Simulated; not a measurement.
The system is BPO4.

```xyz
6
Lattice="-2.1660 2.1660 3.3200 2.1660 -2.1660 3.3200 2.1660 2.1660 -3.3200" Properties=species:S:1:pos:R:3 pbc="T T T"
P     0.0000    0.0000    0.0000
O     3.2057    0.5978   -0.8698
O     1.5682    1.0397    4.1898
O    -1.0397    1.5682    2.4502
O     0.5978    1.1263    0.8698
B     0.0000    2.1660    1.6600
```

Program: an electronic-structure code. Alike in all runs: task band structure; potentials or basis built-in PAW; no spin polarisation; cell as given; smearing fixed. Hardware: 1 × NVIDIA H100 80GB HBM3 with 2 threads of AMD EPYC 7R13 Processor (Zen 3) (shared host).

Task: Order these runs on this cell by their wall time, lowest first.
A. level r2SCAN; k mesh 8 × 8 × 8; cutoff (eV) 500; level r2scan
B. level LDA; k mesh 8 × 8 × 8; cutoff (eV) 420; level lda
C. level PBE0; k mesh 6 × 6 × 6; cutoff (eV) 420; level pbe0

Result: B (4.4 s), A (11 s), C (26 s).

Not every run made on this cell is shown here.
